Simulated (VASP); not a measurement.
Crystal: Mn3AgN.

```
Ag Mn N
1.0
     4.01950    0.00000    0.00000
     0.00000    4.01950    0.00000
     0.00000    0.00000    4.01950
Ag Mn N
1 3 1
Direct
  0.00000 0.00000 0.00000
  0.50000 0.50000 0.00000
  0.50000 0.00000 0.50000
  0.00000 0.50000 0.50000
  0.50000 0.50000 0.50000
```

Base run:

* Program: VASP 6.6.1
* Functional: r2SCAN
* Potentials or basis: VASP PAW PBE potentials, release 64 (Ag, Mn_pv, N)
* Cutoff: 520 eV
* k mesh: 5 × 5 × 5
* Occupations: fermi-dirac, width 0.05 eV
* Spin: collinear spin, ferromagnetic start
* Starting moments: [0.0, 4.0, 4.0, 4.0, 0.0] μB

Its results: net moment 10.92 μB per cell.

Problem. After a change of settings the same cell gave: net moment 9.78 μB per cell. Which change was it?
A. functional from r2SCAN to PW91
B. functional from r2SCAN to SCAN
C. functional from r2SCAN to PBEsol
D. functional from r2SCAN to TB-mBJ

Solution. C.

Caveats: only a ferromagnetic start was run, and an antiferromagnetic order may lie lower in energy.

Time and hardware: 12 timed runs behind this (inputs of 5 atoms) took 1.9 to 7.9 min of wall time each (median 2.2 min), on one MPI rank of AMD EPYC 9R45 (Zen 5). Of these: PBEsol band structure, 1.9 min; SCAN band structure, 7.9 min. Each time covers all that its run computed. The hosts were shared, so the times are rough.
